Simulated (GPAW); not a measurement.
## EuN in GPAW: convergence with k mesh

EuN:

```
Eu N
1.0
     0.00000    2.50700    2.50700
     2.50700    0.00000    2.50700
     2.50700    2.50700    0.00000
Eu N
1 1
Direct
  0.00000 0.00000 0.00000
  0.50000 0.50000 0.50000
```

* Program: GPAW 26.7.0
* Task: convergence study
* Functional: LDA
* Potentials or basis: the program's PAW data sets (release 1.2.1) made for this functional
* Cutoff: 800 eV
* Basis: pw
* k mesh: 2 × 2 × 2
* Occupations: fermi-dirac, width 0.05 eV
* Spin: collinear spin, ferromagnetic start
* Starting moments: [7.0, 0.0] μB

These are the settings of the first run; the series varies k mesh, with any setting tied to it.

Hardware: 1 thread of Arm Neoverse V1 (shared host).

Q: The values tried are 2 × 2 × 2, 3 × 3 × 3, 4 × 4 × 4, 5 × 5 × 5, 6 × 6 × 6, 7 × 7 × 7, 8 × 8 × 8, 10 × 10 × 10, 12 × 12 × 12, loosest first. From which on does the pressure stay within 0.1 GPa of the tightest run that finished?

A: From 5 × 5 × 5 on.

| k mesh | energy less the tightest run, at zero smearing (meV/atom) | pressure (GPa) | largest site moment (μB) | SCF cycles | CPU time (s) | peak memory (GiB) |
| --- | --- | --- | --- | --- | --- | --- |
| 2 × 2 × 2 | 23.09 | -9.64 | 6.24 | 16 | 15 | 0.18 |
| 3 × 3 × 3 | 8.01 | -5.92 | 6.16 | 18 | 19 | 0.18 |
| 4 × 4 × 4 | 6.04 | -6.07 | 6.15 | 16 | 27 | 0.19 |
| 5 × 5 × 5 | -1.36 | -6.53 | 6.15 | 16 | 32 | 0.19 |
| 6 × 6 × 6 | 1.50 | -6.62 | 6.15 | 15 | 44 | 0.2 |
| 7 × 7 × 7 | 1.38 | -6.62 | 6.15 | 14 | 52 | 0.21 |
| 8 × 8 × 8 | 0.26 | -6.56 | 6.15 | 14 | 72 | 0.22 |
| 10 × 10 × 10 | -0.12 | -6.52 | 6.15 | 15 | 110 | 0.24 |
| 12 × 12 × 12 | 0.00 | -6.54 | 6.15 | 15 | 170 | 0.29 |

Against the tightest run, the energy stays within 1 meV/atom from 8 × 8 × 8 on; the largest site moment stays within 0.02 μB from 3 × 3 × 3 on. Meshes of other sizes hit other points, so gaps and Fermi surfaces needn't settle smoothly. The tightest run that finished is the yardstick and may itself not be fully converged.

Caveat, for the tightest run too: one-centre terms of the f shell are cut off; spin-orbit coupling is left out, which moves the levels of the heavy elements; a cell with one magnetic atom can't hold antiferromagnetic order, which such compounds often take; without U or exact exchange the f levels are misplaced, which can close gaps and shift moments and volumes. The state reached can hang on the start; a lower one may exist.
